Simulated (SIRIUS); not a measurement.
# ZrCu (Pm-3m) in SIRIUS: convergence with wave cutoff

Aim: find how far wave cutoff must go before the results for ZrCu settle, at PBE. This setting moves, with any that are tied to it; all else stays.

Program: SIRIUS 7.12.0. These are calculated values, not measurements. Logs are shortened: lines on timing, memory, paths and dates and some standing lists are left out, and cuts for length are marked. The log counts tension as positive stress, the text compression.

## Step 1: The crystal as given

It takes space group Pm-3m (No. 221, cubic). The conventional cell has a = 3.253 Å, b = 3.253 Å, c = 3.253 Å, α = 90.00°, β = 90.00°, γ = 90.00°. Zr (site symmetry m-3m) has 8 Cu at 2.82 Å as nearest neighbours. Cu (site symmetry m-3m) is surrounded by 8 Zr at 2.82 Å.

The cell comes from a database or a generator and needn't be the stable form of this composition.

## Step 2: With wave cutoff 313.5 eV

sirius.json

```json
{
  "control": {
    "processing_unit": "cpu",
    "verbosity": 2,
    "num_bands_to_print": 24,
    "print_forces": true,
    "print_stress": true
  },
  "parameters": {
    "electronic_structure_method": "pseudopotential",
    "xc_functionals": ["XC_GGA_X_PBE", "XC_GGA_C_PBE"],
    "gk_cutoff": 4.8,
    "pw_cutoff": 9.6,
    "ngridk": [7, 7, 7],
    "shiftk": [0, 0, 0],
    "smearing": "methfessel_paxton",
    "smearing_width": 0.0018374661,
    "num_bands": 24,
    "num_mag_dims": 0,
    "num_dft_iter": 100,
    "energy_tol": 1e-08,
    "density_tol": 1e-06
  },
  "iterative_solver": {
    "type": "davidson",
    "min_tolerance": 1e-10
  },
  "mixer": {
    "type": "anderson",
    "beta": 0.7,
    "max_history": 8
  },
  "settings": {
    "tol_ne": 1e-10
  },
  "unit_cell": {
    "lattice_vectors": [
      [6.146644607861, 0.0, 0.0],
      [0.0, 6.146644607861, 0.0],
      [0.0, 0.0, 6.146644607861]
    ],
    "atom_coordinate_units": "lattice",
    "atom_types": ["Zr", "Cu"],
    "atom_files": {
      "Cu": "Cu.json",
      "Zr": "Zr.json"
    },
    "atoms": {
      "Zr": [
        [0.5, 0.5, 0.5]
      ],
      "Cu": [
        [0.0, 0.0, 0.0]
      ]
    }
  }
}
```

Potentials or basis: SG15 1.2 PBE (norm-conserving).

Command:

```bash
$ upf_to_json Cu_ONCV_PBE-1.2.upf
$ upf_to_json Zr_ONCV_PBE-1.2.upf
$ OMP_NUM_THREADS=1 sirius.scf --input=sirius.json --output=out.json --task=0
```

Run time: 6.7 s. Hardware: 1 thread of Intel Xeon Platinum 8488C (Sapphire Rapids), shared host; peak memory 0.09 GiB.

What came out:

```yaml
Pressure: -2197.7 GPa
Band_gap_on_the_k_mesh: none (metal or under the smearing width)
```

## Step 3: With wave cutoff 451.4 eV

sirius.json, as its differences from that of step 2:

```diff
@@ -11,4 +11,4 @@
     "xc_functionals": ["XC_GGA_X_PBE", "XC_GGA_C_PBE"],
-    "gk_cutoff": 4.8,
-    "pw_cutoff": 9.6,
+    "gk_cutoff": 5.76,
+    "pw_cutoff": 11.52,
     "ngridk": [7, 7, 7],
```

Potentials or basis: SG15 1.2 PBE (norm-conserving).

Command:

```bash
$ upf_to_json Cu_ONCV_PBE-1.2.upf
$ upf_to_json Zr_ONCV_PBE-1.2.upf
$ OMP_NUM_THREADS=1 sirius.scf --input=sirius.json --output=out.json --task=0
```

It took 6.9 s on 1 thread of Intel Xeon Platinum 8488C (Sapphire Rapids), shared host; peak memory 0.1 GiB.

Results:

```yaml
Pressure: -1157.9 GPa
Band_gap_on_the_k_mesh: none (metal or under the smearing width)
```

## Step 4: With wave cutoff 614.4 eV

sirius.json, as its differences from that of step 3:

```diff
@@ -11,4 +11,4 @@
     "xc_functionals": ["XC_GGA_X_PBE", "XC_GGA_C_PBE"],
-    "gk_cutoff": 5.76,
-    "pw_cutoff": 11.52,
+    "gk_cutoff": 6.72,
+    "pw_cutoff": 13.44,
     "ngridk": [7, 7, 7],
@@ -37,6 +37,7 @@
     "lattice_vectors": [
-      [6.146644607861, 0.0, 0.0],
-      [0.0, 6.146644607861, 0.0],
-      [0.0, 0.0, 6.146644607861]
+      [1.0, 0.0, 0.0],
+      [0.0, 1.0, 0.0],
+      [0.0, 0.0, 1.0]
     ],
+    "lattice_vectors_scale": 6.1466446079,
     "atom_coordinate_units": "lattice",
```

Command:

```bash
$ upf_to_json Cu_ONCV_PBE-1.2.upf
$ upf_to_json Zr_ONCV_PBE-1.2.upf
$ OMP_NUM_THREADS=1 sirius.scf --input=sirius.json --output=out.json --task=0
```

Wall time 9.2 s (1 thread of Intel Xeon Platinum 8488C (Sapphire Rapids), shared host); peak memory 0.13 GiB.

Results:

```
Pressure               : -388.4 GPa
Band gap on the k mesh : none (metal or under the smearing width)
```

## Step 5: With wave cutoff 802.5 eV

sirius.json, as its differences from that of step 4:

```diff
@@ -11,4 +11,4 @@
     "xc_functionals": ["XC_GGA_X_PBE", "XC_GGA_C_PBE"],
-    "gk_cutoff": 6.72,
-    "pw_cutoff": 13.44,
+    "gk_cutoff": 7.68,
+    "pw_cutoff": 15.36,
     "ngridk": [7, 7, 7],
```

Command:

```bash
$ upf_to_json Cu_ONCV_PBE-1.2.upf
$ upf_to_json Zr_ONCV_PBE-1.2.upf
$ OMP_NUM_THREADS=1 sirius.scf --input=sirius.json --output=out.json --task=0
```

It took 17 s on 1 thread of Intel Xeon Platinum 8488C (Sapphire Rapids), shared host; peak memory 0.16 GiB.

What came out:

| Property | Result |
| --- | --- |
| Pressure | -55.5 GPa |
| Band gap on the k mesh | none (metal or under the smearing width) |

## Step 6: With wave cutoff 1015.7 eV

sirius.json, as its differences from that of step 5:

```diff
@@ -11,4 +11,4 @@
     "xc_functionals": ["XC_GGA_X_PBE", "XC_GGA_C_PBE"],
-    "gk_cutoff": 7.68,
-    "pw_cutoff": 15.36,
+    "gk_cutoff": 8.64,
+    "pw_cutoff": 17.28,
     "ngridk": [7, 7, 7],
@@ -37,7 +37,6 @@
     "lattice_vectors": [
-      [1.0, 0.0, 0.0],
-      [0.0, 1.0, 0.0],
-      [0.0, 0.0, 1.0]
+      [6.146644607861, 0.0, 0.0],
+      [0.0, 6.146644607861, 0.0],
+      [0.0, 0.0, 6.146644607861]
     ],
-    "lattice_vectors_scale": 6.1466446079,
     "atom_coordinate_units": "lattice",
```

Potentials or basis: SG15 1.2 PBE (norm-conserving).

Command:

```bash
$ upf_to_json Cu_ONCV_PBE-1.2.upf
$ upf_to_json Zr_ONCV_PBE-1.2.upf
$ OMP_NUM_THREADS=1 sirius.scf --input=sirius.json --output=out.json --task=0
```

Wall time 18 s (1 thread of Intel Xeon Platinum 8488C (Sapphire Rapids), shared host); peak memory 0.19 GiB.

It converged, with:

```yaml
Pressure: 1.3 GPa
Band_gap_on_the_k_mesh: none (metal or under the smearing width)
```

## Step 7: With wave cutoff 1253.9 eV

sirius.json, as its differences from that of step 6:

```diff
@@ -11,4 +11,4 @@
     "xc_functionals": ["XC_GGA_X_PBE", "XC_GGA_C_PBE"],
-    "gk_cutoff": 8.64,
-    "pw_cutoff": 17.28,
+    "gk_cutoff": 9.6,
+    "pw_cutoff": 19.2,
     "ngridk": [7, 7, 7],
@@ -37,6 +37,7 @@
     "lattice_vectors": [
-      [6.146644607861, 0.0, 0.0],
-      [0.0, 6.146644607861, 0.0],
-      [0.0, 0.0, 6.146644607861]
+      [1.0, 0.0, 0.0],
+      [0.0, 1.0, 0.0],
+      [0.0, 0.0, 1.0]
     ],
+    "lattice_vectors_scale": 6.1466446079,
     "atom_coordinate_units": "lattice",
```

Command:

```bash
$ upf_to_json Cu_ONCV_PBE-1.2.upf
$ upf_to_json Zr_ONCV_PBE-1.2.upf
$ OMP_NUM_THREADS=1 sirius.scf --input=sirius.json --output=out.json --task=0
```

Run time: 22 s. Hardware: 1 thread of Intel Xeon Platinum 8488C (Sapphire Rapids), shared host; peak memory 0.24 GiB.

The run converged. Its results:

- Pressure: 2.5 GPa
- Band gap on the k mesh: none (metal or under the smearing width)

## Step 8: With wave cutoff 1658.3 eV

sirius.json, as its differences from that of step 7:

```diff
@@ -11,4 +11,4 @@
     "xc_functionals": ["XC_GGA_X_PBE", "XC_GGA_C_PBE"],
-    "gk_cutoff": 9.6,
-    "pw_cutoff": 19.2,
+    "gk_cutoff": 11.04,
+    "pw_cutoff": 22.08,
     "ngridk": [7, 7, 7],
@@ -37,7 +37,6 @@
     "lattice_vectors": [
-      [1.0, 0.0, 0.0],
-      [0.0, 1.0, 0.0],
-      [0.0, 0.0, 1.0]
+      [6.146644607861, 0.0, 0.0],
+      [0.0, 6.146644607861, 0.0],
+      [0.0, 0.0, 6.146644607861]
     ],
-    "lattice_vectors_scale": 6.1466446079,
     "atom_coordinate_units": "lattice",
```

Command:

```bash
$ upf_to_json Cu_ONCV_PBE-1.2.upf
$ upf_to_json Zr_ONCV_PBE-1.2.upf
$ OMP_NUM_THREADS=1 sirius.scf --input=sirius.json --output=out.json --task=0
```

It took 37 s on 1 thread of Intel Xeon Platinum 8488C (Sapphire Rapids), shared host; peak memory 0.36 GiB.

Results (log left out):

| Property | Result |
| --- | --- |
| Pressure | 2.5 GPa |
| Band gap on the k mesh | none (metal or under the smearing width) |

## Step 9: With wave cutoff 2119.1 eV

sirius.json, as its differences from that of step 8:

```diff
@@ -11,4 +11,4 @@
     "xc_functionals": ["XC_GGA_X_PBE", "XC_GGA_C_PBE"],
-    "gk_cutoff": 11.04,
-    "pw_cutoff": 22.08,
+    "gk_cutoff": 12.48,
+    "pw_cutoff": 24.96,
     "ngridk": [7, 7, 7],
@@ -37,6 +37,7 @@
     "lattice_vectors": [
-      [6.146644607861, 0.0, 0.0],
-      [0.0, 6.146644607861, 0.0],
-      [0.0, 0.0, 6.146644607861]
+      [1.0, 0.0, 0.0],
+      [0.0, 1.0, 0.0],
+      [0.0, 0.0, 1.0]
     ],
+    "lattice_vectors_scale": 6.1466446079,
     "atom_coordinate_units": "lattice",
```

Potentials or basis: SG15 1.2 PBE (norm-conserving).

Command:

```bash
$ upf_to_json Cu_ONCV_PBE-1.2.upf
$ upf_to_json Zr_ONCV_PBE-1.2.upf
$ OMP_NUM_THREADS=1 sirius.scf --input=sirius.json --output=out.json --task=0
```

Log:

```text
[info] SIRIUS version : 7.12.0
[info] number of MPI ranks           : 1
[info] MPI grid                      : 1 1
[info] maximum number of OMP threads : 1
[fft] FFT context for density and potential
[fft] =====================================
[fft]   comm size                             : 1
[fft]   plane wave cutoff                     : 24.96
[fft]   grid size                             : 54 54 54   total : 157464
[fft]   grid limits                           : -26 27   -26 27   -26 27
[fft]   number of G-vectors within the cutoff : 30603
[fft]   local number of G-vectors             : 30603
[fft]   number of G-shells                    : 1578
[fft] FFT context for coarse grid
[fft] =====================================
[fft]   comm size                             : 1
[fft]   plane wave cutoff                     : 24.96
[fft]   grid size                             : 54 54 54   total : 157464
[fft]   grid limits                           : -26 27   -26 27   -26 27
[fft]   number of G-vectors within the cutoff : 30603
[fft]   local number of G-vectors             : 30603
[fft]   number of G-shells                    : 1578
[unit cell] lattice vectors
[unit cell]   a1 :       6.1466446079      0.0000000000      0.0000000000
[unit cell]   a2 :       0.0000000000      6.1466446079      0.0000000000
[unit cell]   a3 :       0.0000000000      0.0000000000      6.1466446079
[unit cell] reciprocal lattice vectors
[unit cell]   b1 :       1.0222138594      0.0000000000      0.0000000000
[unit cell]   b2 :       0.0000000000      1.0222138594      0.0000000000
[unit cell]   b3 :       0.0000000000      0.0000000000      1.0222138594
[unit cell] unit cell volume :       232.22785473 [a.u.^3]
[unit cell] 1/sqrt(omega)    :         0.06562100
[unit cell] MT volume        :         0.00000000 ( 0.00%)
[unit cell] IT volume        :       232.22785473 (100.00%)
[unit cell] number of atom types : 2
[unit cell] type id : 0 symbol : Zr mt_radius :   6.010000 num_atoms : 1
[unit cell] type id : 1 symbol : Cu mt_radius :   6.010000 num_atoms : 1
[unit cell] total number of atoms : 2
[unit cell] number of symmetry classes : 2
[unit cell] number of PAW atoms : 0
[unit cell] atom id  type id  class id             position                      vector_field
[unit cell] ------------------------------------------------------------------------------------------
[unit cell]      0        0        0      0.50000   0.50000   0.50000      0.00000   0.00000   0.00000
[unit cell]      1        1        1      0.00000   0.00000   0.00000      0.00000   0.00000   0.00000
[unit cell] atom id         position (Cartesian, a.u.)
[... 320 lines left out ...]
[find] total charge          : 31.000000
[find] Energy
[find] --------------------------------------------------------------------------------
[find] valence_eval_sum               :     -17.18438060
[find] <rho|V^{XC}>                   :     -30.40678465
[find] <rho|E^{XC}>                   :     -23.31811854
[find] <mag|B^{XC}>                   :       0.00000000
[find] <rho|V^{H}>                    :     147.31261624
[find] one-electron contribution      :    -134.09021219 (Ha),    -268.18042437 (Ry)
[find] hartree contribution           :      73.65630812
[find] xc contribution                :     -23.31811854
[find] ewald contribution             :    -146.30079858
[find] PAW contribution               :       0.00000000
[find] smearing (-TS)                 :      -0.03742724
[find] SCF correction                 :       0.00000083
[find] Total energy                   :    -230.05282036 (Ha),    -460.10564071 (Ry)
[find] Free energy (E-TS)             :    -230.09024759 (Ha),    -460.18049518 (Ry)
[find] band gap (eV)                  :       0.00000000
[find] Efermi                         :       0.57274849
[find] iteration : 12, RMS (target) : 7.2771e-07 (1.0000e-06) , energy difference (target) : -1.8360e-11 (1.0000e-08)
[find] bands are converged : true
[find] iterative solver converged : false
[find] converged after 13 SCF iterations!
[find] Charges and magnetic moments
[find] --------------------------------------------------------------------------------
[find] total charge          : 31.000000
[find] Energy
[find] --------------------------------------------------------------------------------
[find] valence_eval_sum               :     -17.18438060
[find] <rho|V^{XC}>                   :     -30.40678465
[find] <rho|E^{XC}>                   :     -23.31811854
[find] <mag|B^{XC}>                   :       0.00000000
[find] <rho|V^{H}>                    :     147.31261624
[find] one-electron contribution      :    -134.09021219 (Ha),    -268.18042437 (Ry)
[find] hartree contribution           :      73.65630812
[find] xc contribution                :     -23.31811854
[find] ewald contribution             :    -146.30079858
[find] PAW contribution               :       0.00000000
[find] smearing (-TS)                 :      -0.03742724
[find] SCF correction                 :       0.00000083
[find] Total energy                   :    -230.05282036 (Ha),    -460.10564071 (Ry)
[find] Free energy (E-TS)             :    -230.09024759 (Ha),    -460.18049518 (Ry)
[find] band gap (eV)                  :       0.00000000
[find] Efermi                         :       0.57274849
[ground_state] === stress tensor components [kbar] ===
[ground_state] === stress_kin ===
[ground_state] -82103.308258    0.000000    0.000000
[ground_state]     0.000000-82103.308258   -0.000000
[ground_state]     0.000000   -0.000000-82103.308258
[ground_state] === stress_har ===
[ground_state] -31105.127622    0.000000   -0.000000
[ground_state]     0.000000-31105.127622    0.000000
[ground_state]    -0.000000    0.000000-31105.127622
[ground_state] === stress_ewald ===
[ground_state] 61782.963705    0.000000    0.000000
[ground_state]     0.00000061782.963705    0.000000
[ground_state]     0.000000    0.00000061782.963705
[ground_state] === stress_vloc ===
[ground_state] -1845.492389    0.000000    0.000000
[ground_state]     0.000000-1845.492389   -0.000000
[ground_state]     0.000000   -0.000000-1845.492389
[ground_state] === stress_xc ===
[ground_state]  9377.032474    0.000000    0.000000
[ground_state]     0.000000 9377.032474   -0.000000
[ground_state]     0.000000   -0.000000 9377.032474
[ground_state] === stress_nonloc ===
[ground_state] 43868.461216    0.000000    0.000000
[ground_state]     0.00000043868.461216    0.000000
[ground_state]     0.000000    0.00000043868.461216
[ground_state] === stress_us_nl ===
[ground_state] 43868.461216    0.000000    0.000000
[ground_state]     0.00000043868.461216    0.000000
[ground_state]     0.000000    0.00000043868.461216
[ground_state] === stress_total ===
[ground_state]   -25.470874    0.000000    0.000000
[ground_state]     0.000000  -25.470874   -0.000000
[ground_state]     0.000000   -0.000000  -25.470874
[ground_state] ==== total Forces in Ha/bohr =====
[ground_state] atom:    0, force:       0.0000000      0.0000000      0.0000000
[ground_state] atom:    1, force:       0.0000000      0.0000000      0.0000000
[ground_state] ==== ultrasoft contribution from Qij =====
[ground_state] atom:    0, force:       0.0000000      0.0000000      0.0000000
[ground_state] atom:    1, force:       0.0000000      0.0000000      0.0000000
[ground_state] ==== non-local contribution from Beta-projector =====
[ground_state] atom:    0, force:       0.0000000      0.0000000      0.0000000
[ground_state] atom:    1, force:       0.0000000      0.0000000      0.0000000
[ground_state] ==== contribution from local potential =====
[ground_state] atom:    0, force:       0.0000000      0.0000000      0.0000000
[ground_state] atom:    1, force:       0.0000000      0.0000000      0.0000000
[ground_state] ==== contribution from core density =====
[ground_state] atom:    0, force:       0.0000000      0.0000000      0.0000000
[ground_state] atom:    1, force:       0.0000000      0.0000000      0.0000000
[ground_state] ==== Ewald forces from ions =====
[ground_state] atom:    0, force:       0.0000000      0.0000000      0.0000000
[ground_state] atom:    1, force:       0.0000000      0.0000000      0.0000000
[~DFT_ground_state] local op. applied: 15962
[~DFT_ground_state] evp. work count: 3132.41
[~DFT_ground_state] number of iterative solver steps: 559
```

Wall time 63 s (1 thread of Intel Xeon Platinum 8488C (Sapphire Rapids), shared host); peak memory 0.47 GiB.

What came out:

| Item | Value |
| --- | --- |
| Pressure | 2.5 GPa |
| Band gap on the k mesh | none (metal or under the smearing width) |

## Step 10: Result

```
wave cutoff  pressure (GPa)  SCF cycles  CPU time (s)  peak memory (GiB)
   313.5 eV        -2197.75          17           6.6               0.09
   451.4 eV        -1157.93          17           6.8                0.1
   614.4 eV         -388.40          13           9.2               0.13
   802.5 eV          -55.46          16            17               0.16
  1015.7 eV            1.35          14            18               0.19
  1253.9 eV            2.47          13            22               0.24
  1658.3 eV            2.49          13            37               0.36
  2119.1 eV            2.55          13            63               0.47
```

Against the tightest run, the pressure stays within 0.1 GPa from 1253.9 eV on. The tightest run that finished is the yardstick and may itself not be fully converged.
